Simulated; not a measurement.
# Does relaxation matter for the field gradients of LiCaAlF6?

Start: a COD entry, taken as it stands.

Space group P-31c (No. 163); a = 5.0070, c = 9.6420 Å, γ = 120.00°.

| site | Wyckoff | site symmetry | x | y | z |
| --- | --- | --- | --- | --- | --- |
| Li | 2c | 3.2 | 0.3333 | 0.6667 | 0.2500 |
| Ca | 2b | -3.. | 0.0000 | 0.0000 | 0.0000 |
| Al | 2d | 3.2 | 0.6667 | 0.3333 | 0.2500 |
| F | 12i | 1 | 0.3769 | 0.0311 | 0.1434 |

One atom of each set is listed.

Computed with an electronic-structure code: DFT, PBE, plane waves and PAW, scalar-relativistic, 420 eV cutoff, Γ-centred 6×6×3 k-points, Fermi–Dirac smearing 0.02 eV.

The largest force at the start is 0.37 eV/Å. Relaxing the ions at fixed cell moves them by 0.019 Å at most (atom 18, F) and 0.016 Å rms.

```
site  moved (Å)                              first shell before                               first shell after  V_zz before (10²¹ V/m²)  η before
  Ca      0.000                                   6 F at 2.28 Å                                   6 F at 2.27 Å                    -1.04      0.00
  Al      0.000                                   6 F at 1.80 Å                                   6 F at 1.82 Å                    0.091      0.00
   F      0.019  1 Al at 1.80 Å, 1 Li at 2.01 Å, 1 Ca at 2.28 Å  1 Al at 1.82 Å, 1 Li at 2.00 Å, 1 Ca at 2.27 Å                     6.13      0.50
```

Problem. How do the gradients change?

Solution. 

| site | V_zz after | η after | change of V_zz |
| --- | --- | --- | --- |
| Ca | -0.96 | 0.00 | +0.08 |
| Al | 0.085 | 0.00 | -0.01 |
| F | 6.33 | 0.47 | +0.20 |

The largest change of V_zz is on F, from 6.13 to 6.33. In per cent, |V_zz| changes by -8 on Ca, +3 on F (all sites that start above 0.5). Sites with |V_zz| of 0.02 or less aren't listed.

Time and hardware: of two timed runs behind this (inputs of 18 atoms), the shorter took 11 s of wall time and the longer 27 s, on one thread of Intel Xeon 6975P-C (Granite Rapids). Launch command: `dft run input.yaml --threads 1 --pin off --max-ram 2560MiB --backend cpu --events-out ev --progress --plain --runs-dir out`. The hosts were shared with other jobs. The program was a development build.
